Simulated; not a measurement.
The cell is CaTiO3 (Pnma) from a database of computed structures; cell and atoms were relaxed with r2SCAN. Space group Pnma (No. 62), orthorhombic; conventional cell a = 5.451 Å, b = 7.624 Å, c = 5.361 Å, 11.14 Å³ an atom. Ca is surrounded by 8 O at 2.34–2.66 Å; Ti is surrounded by 6 O at 1.95–1.96 Å; O is surrounded by 2 Ti at 1.95 Å and 2 Ca at 2.34–2.44 Å; O is surrounded by 2 Ti at 1.96 Å and 3 Ca at 2.37–2.66 Å.

```cif
data_structure
_symmetry_space_group_name_H-M 'Pnma'
_symmetry_Int_Tables_number 62
_cell_length_a 5.4508
_cell_length_b 7.6243
_cell_length_c 5.3606
_cell_angle_alpha 90.000
_cell_angle_beta 90.000
_cell_angle_gamma 90.000
_cell_volume 222.78
loop_
_atom_site_label
_atom_site_type_symbol
_atom_site_symmetry_multiplicity
_atom_site_Wyckoff_symbol
_atom_site_fract_x
_atom_site_fract_y
_atom_site_fract_z
_atom_site_occupancy
Ca1 Ca 4 c 0.54210 0.75000 0.50868 1
Ti1 Ti 4 b 0.50000 0.50000 0.00000 1
O1 O 4 c 0.48093 0.75000 0.07667 1
O2 O 8 d 0.79026 0.95978 0.79085 1
```

The questions ask for values computed with a plane-wave code on this geometry. Spin-unpolarised throughout; all numbers are computed.

**Question.** What gap does r2SCAN give, and where are the band edges?

**Answer.** The r2SCAN gap is direct at Γ: 2.83 eV.

**Question.** How does the gap change from r2SCAN to PBE (6×4×6)?

**Answer.** The PBE gap is direct at Γ: 2.44 eV. The gap differs by -0.39 eV from r2SCAN's.

**Question.** Estimate the gap with HSE06 on 4×2×4.

**Answer.** The HSE06 gap is direct at Γ: 3.92 eV. The gap differs by +1.09 eV from r2SCAN's.

**Question.** How does the gap change from r2SCAN to PBE0 (4×2×4)?

**Answer.** The PBE0 gap is direct at Γ: 4.65 eV. The gap differs by +1.82 eV from r2SCAN's.

**Question.** How strongly does the crystal screen a field with clamped ions (r2SCAN)?

**Answer.** The electronic dielectric tensor ε∞ is 5.68, 5.63 and 5.61 along x, y and z. Born charges, averaged over directions: Ca +2.42, Ti +6.86, O -3.10 e. The program notes that the ground state's band table doesn't vouch for all the bands that the response reads.

The meshes of the hybrids are coarse, so their gaps aren't converged to the digits shown.

Run times: 7 timed runs behind this (inputs of 20 atoms) took 11 s to 2.5 min of wall time each (median 72 s), on one NVIDIA H100 GPU, with 2 threads of AMD EPYC 7R13 (Zen 3). Of these: r2SCAN single point, 11 s; PBE band structure, 12 s; r2SCAN relaxation, 28 s; PBE relaxation, 72 s; PBE0 single point, 1.7 min; HSE06 single point, 2.5 min. This isn't a like-for-like benchmark. The hosts were shared, so the times are rough. The program was a development build.
